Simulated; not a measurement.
**SrHfN2 (R-3m): zero-pressure volume and bulk modulus with PBE + D3(BJ)**

The task here is to estimate one member of a computed series from the others.

Program: an electronic-structure code. Level of theory: DFT PBE + D3(BJ), scalar-relativistic, plane waves, PAW. These are calculated values, not measurements.

## Starting point

The structure is trigonal, space group R-3m (No. 166). The conventional cell has a = 3.358 Å, b = 3.358 Å, c = 17.757 Å, α = 90.00°, β = 90.00°, γ = 120.00°. Hf (site symmetry -3m) has 6 N at 2.27 Å in its first shell of neighbours. N (site symmetry 3m) is surrounded by 3 Hf at 2.27 Å and 3 Sr at 2.63 Å. Sr (site symmetry -3m) has 6 N at 2.63 Å in its first shell of neighbours.

As a file:

```
CELL_PARAMETERS angstrom
1.67881 0.96926 5.91887
-1.67881 0.96926 5.91887
0.00000 -1.93852 5.91887
ATOMIC_POSITIONS crystal
Hf 0.50000 0.50000 0.50000
N 0.23301 0.23301 0.23301
N 0.76699 0.76699 0.76699
Sr 0.00000 0.00000 0.00000
```

An earlier run at PBE left this cell at 14.447 Å³/atom and 0.18 GPa (8×8×8 mesh), gap on the mesh 0.32 eV.

The first run:

input.yaml reads:

```yaml
crystal:
  lattice:
    - [1.6788106462, 0.9692617785, 5.9188741055]
    - [-1.6788106462, 0.9692617785, 5.9188741055]
    - [0.0, -1.938523557, 5.9188741055]
  atoms:
    - { symbol: Hf, position: [0.5, 0.5, 0.5] }
    - { symbol: "N", position: [0.2330058602, 0.2330058602, 0.2330058602] }
    - { symbol: "N", position: [0.7669941398, 0.7669941398, 0.7669941398] }
    - { symbol: Sr, position: [0.0, 0.0, 0.0] }
basis:
  ecutwfc: 420
  ecutrho_ratio: 4
kpoints:
  mp_grid: { grid: [8, 8, 8] }
hamiltonian:
  xc: pbe
  dispersion: d3bj
scf:
  occupations: { method: gaussian, width: 0.05 }
output:
  forces: true
  stress: true
  eigenvalues: true
relax:
  f_tol: 0.02
  max_steps: 40
  cell: { stress_tol: 0.2, fix: [volume] }
```

Started as:

```sh
$ dft run input.yaml --threads 4 --pin off --max-ram 8192MiB --backend cpu --events-out ev --progress --plain --runs-dir out
```

Steps of the session up to this table: At the given cell; Stepping to 14.115 Å³/atom; Stepping to 14.131 Å³/atom; Volume × 0.98 of the new zero; Volume × 1.02 of the new zero; Volume × 0.96 of the new zero; Volume × 1.04 of the new zero.

One table of the session follows, with a row left open; its other results are not shown here.

It belongs to the step «Energy and pressure against volume». 

| volume (Å³/atom) | energy (meV/atom) | pressure (GPa) |
| --- | --- | --- |
| 13.566 | 12.36 | 7.26 |
| 13.848 | ? | ? |
| 14.131 | 0.00 | -0.01 |
| 14.414 | 2.77 | -3.09 |
| 14.696 | 10.73 | -5.88 |

Q: Estimate the row for volume (Å³/atom) = 13.848 from the others.

Worked estimate for «energy (meV/atom)». A straight line through the neighbours (13.566, 12.36) and (14.131, 0.00) gives 12.36 + (0.00 − 12.36) × (13.848 − 13.566) / (14.131 − 13.566) = 6.19; a parabola fitted to 3 rows on both sides gives 3.21.

**Answer.** energy (meV/atom): 2.99; pressure (GPa): 3.44. In «energy (meV/atom)» the line misses by +3.20 and the parabola by +0.22.

Time and hardware: 8 of the runs behind this (inputs of 4 atoms) took 3.9 to 9.5 s of wall time each (median 9.1 s), on 4 threads of Arm Neoverse V1. Among them: PBE fixed-volume relaxation, 7.4 s. The hosts were shared, so the times are rough. The program was a development build.
